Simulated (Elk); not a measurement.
## FePt3 (Pm-3m): spin–orbit coupling with moments along z; Kerr spectrum broadened by 0.4 eV

Theory: DFT, LDA (Perdew-Wang), all-electron APW+lo, Dirac cores, scalar-relativistic bands with second-variational spin-orbit coupling (Elk 11.2.3 with local patches).

Command: `OMP_NUM_THREADS=2 elk`

```
tasks
  0
  15

xctype
  3

rgkmax
  7.5

gmaxvr
  14.0

lmaxapw
  9

lmaxo
  7

lmaxi
  2

nrmtscf
  1.5

nempty
  14

epspot
  1e-06

epsengy
  1e-05

maxscl
  160

lradstp
  4

swidth
  0.0018375

reducebf
  0.5

spinpol
  .true.

cmagz
  .true.

spinorb
  .true.

sppath
  './'

avec
  7.30190174555 0.00000000000 0.00000000000
  0.00000000000 7.30190174555 0.00000000000
  0.00000000000 0.00000000000 7.30190174555

atoms
  2
  'Fe.in'
  1
  0.000000000000 0.000000000000 0.000000000000   0.00000 0.00000 -0.50000
  'Pt.in'
  3
  0.000000000000 0.500000000000 0.500000000000   0.00000 0.00000 -0.50000
  0.500000000000 0.000000000000 0.500000000000   0.00000 0.00000 -0.50000
  0.500000000000 0.500000000000 0.000000000000   0.00000 0.00000 -0.50000

ngridk
  7 7 7

wplot
  90 100 1
  0 0.33
```

Muffin-tin radii in the species files: Fe 2.04, Pt 2.38 bohr. Elk works in atomic units; in this build a moment starts against its seed field.

Run 2 in the same folder changes elk.in so:

```diff
 tasks
-  0
+  1
   15
+  120
 
 epspot
-  1e-06
+  0.0001
 
 epsengy
-  1e-05
+  0.001
 
 maxscl
-  160
+  25
 
 ngridk
-  7 7 7
+  10 10 10
```

Run 3 in the same folder changes elk.in so:

```diff
 tasks
-  1
-  15
-  120
+  122
 
 swidth
-  0.0018375
+  0.0147
 
 spinorb
+  .true.
+
+intraband
   .true.
```

LSJ.OUT:

```
Expectation values are computed only over the muffin-tin

Species : 1 (Fe)
 atom : 1
  L :   0.3907683378E-18  0.1115582007E-17  0.6659596958E-01
  S :   0.1006509419E-18 -0.4844104552E-18   1.514600484    
  J :   0.4914192798E-18  0.6311715515E-18   1.581196453    

Species : 2 (Pt)
 atom : 1
  L :   0.1629622490E-17 -0.1095514683E-17  0.4355187320E-01
  S :  -0.2682546727E-19  0.8229842219E-19  0.1569195277    
  J :   0.1602797023E-17 -0.1013216261E-17  0.2004714009    
 atom : 2
  L :   0.1095514683E-17  0.1629622490E-17  0.4355187320E-01
  S :  -0.8229842219E-19 -0.2682546727E-19  0.1569195277    
  J :   0.1013216261E-17  0.1602797023E-17  0.2004714009    
 atom : 3
  L :   0.3783864880E-17  0.1318417205E-17  0.5048673601E-01
  S :   0.8657559219E-19 -0.2008148958E-20  0.1568229320    
  J :   0.3870440472E-17  0.1316409056E-17  0.2073096680
```

PLASMA_11.OUT:

```
  0.1743111329     : plasma frequency
```

INFO.OUT of the last self-consistent run, last loops:

```


┌─────────────────┐
│ Loop number : 9 │
└─────────────────┘

Energies :
 Fermi                       :     0.43722523973798
 sum of occupied eigenvalues :     -34694.312825472
 electron kinetic            :      64562.692116277
 core electron kinetic       :      61946.801743892
 Coulomb                     :     -120048.17903420
 Coulomb potential           :     -97804.161191268
 nuclear-nuclear             :     -5618.8687228149
 electron-nuclear            :     -131191.78140251
 Hartree                     :      16762.471091117
 Madelung                    :     -71146.098438571
 xc potential                :     -1452.6618816727
 xc effective B-field        :    -0.18180832816311
 external B-field            :      0.0000000000000
 exchange                    :     -1067.8344545543
 correlation                 :     -26.695677082478
 electron entropic           :    -0.14801330575527E-02
 total energy                :     -56580.018529697
 (external B-field energy excluded from total)

Density of states at Fermi energy :    132.8083349
 (states/Hartree/unit cell)

Estimated indirect band gap :   0.9649786229E-04
 from k-point 26 to k-point 120
Estimated direct band gap   :   0.1211415034E-02
 at k-point 146

Charges :
 core                        :    154.0000000
 valence                     :    106.0000000
 interstitial                :    7.636452833
 muffin-tins (core leakage)
  species : 1 (Fe)
   atom 1                    :    24.02870087     ( -0.7429362388E-06)
  species : 2 (Pt)
   atom 1                    :    76.11146302     (  0.1383600580E-02)
   atom 2                    :    76.11146302     (  0.1383600580E-02)
   atom 3                    :    76.11192025     (  0.1383731063E-02)
 total in muffin-tins        :    252.3635472
 total calculated charge     :    259.9949162
 total charge                :    260.0000000
 error                       :   0.5083817977E-02

Moments :
 interstitial                :   0.7894009897E-01
 muffin-tins
  species : 1 (Fe)
   atom 1                    :    3.029138370
  species : 2 (Pt)
   atom 1                    :   0.3137011550
   atom 2                    :   0.3137011550
   atom 3                    :   0.3134787795
 total in muffin-tins        :    3.970019459
 total moment                :    4.048959558

RMS change in Kohn-Sham potential (target) :   0.8599970727E-04 (  0.1000000000E-03)
Absolute change in total energy (target)   :   0.9244709727E-03 (  0.1000000000E-02)

Convergence targets achieved

┌──────────────────┐
│ Loop number : 10 │
└──────────────────┘

Energies :
 Fermi                       :     0.43722899497113
 sum of occupied eigenvalues :     -34694.312596204
 electron kinetic            :      64562.693236938
 core electron kinetic       :      61946.802724887
 Coulomb                     :     -120048.17960906
 Coulomb potential           :     -97804.165449543
 nuclear-nuclear             :     -5618.8687228149
 electron-nuclear            :     -131191.77806045
 Hartree                     :      16762.467174209
 Madelung                    :     -71146.096884287
 xc potential                :     -1452.6585722777
 xc effective B-field        :    -0.18182365428368
 external B-field            :      0.0000000000000
 exchange                    :     -1067.8345134067
 correlation                 :     -26.695677075561
 electron entropic           :    -0.14798743443306E-02
 total energy                :     -56580.018042477
 (external B-field energy excluded from total)

Density of states at Fermi energy :    132.7849707
 (states/Hartree/unit cell)

Estimated indirect band gap :   0.1013336881E-03
 from k-point 26 to k-point 120
Estimated direct band gap   :   0.1216273994E-02
 at k-point 146

Charges :
 core                        :    154.0000000
 valence                     :    106.0000000
 interstitial                :    7.636479906
 muffin-tins (core leakage)
  species : 1 (Fe)
   atom 1                    :    24.02888622     ( -0.7429365034E-06)
  species : 2 (Pt)
   atom 1                    :    76.11139152     (  0.1383601833E-02)
   atom 2                    :    76.11139152     (  0.1383601833E-02)
   atom 3                    :    76.11185083     (  0.1383732019E-02)
 total in muffin-tins        :    252.3635201
 total calculated charge     :    259.9949162
 total charge                :    260.0000000
 error                       :   0.5083819054E-02

Moments :
 interstitial                :   0.7884993495E-01
 muffin-tins
  species : 1 (Fe)
   atom 1                    :    3.029229231
  species : 2 (Pt)
   atom 1                    :   0.3138356024
   atom 2                    :   0.3138356024
   atom 3                    :   0.3136150622
 total in muffin-tins        :    3.970515499
 total moment                :    4.049365433

┌──────────────────────────────┐
│ Self-consistent loop stopped │
└──────────────────────────────┘

Warning : core states of species 2 leak from the muffin-tin :   0.1383732019E-02

Wrote STATE.OUT
```

Site moments (μB): Fe1 3.03, Pt2 0.31, Pt3 0.31, Pt4 0.31. Cell moment 4.05 μB.

Elk makes no search for lower states. An unnamed-code run of the same cell ends with similar spin moments, but no second code checked the orbital moments or the optical spectrum, which moves with the basis, the empty states and the mesh. Elk adds the coupling by second variation, which makes splittings of heavy p states low. These are results for the start and cell typed. The real compound can order otherwise, in a larger cell, or not at all, since semilocal functionals at zero temperature often overstate magnetism.

It took 23 min on 2 threads of Intel(R) Xeon(R) 6975P-C (Granite Rapids), with other jobs on the host, peak memory 0.94 GiB.
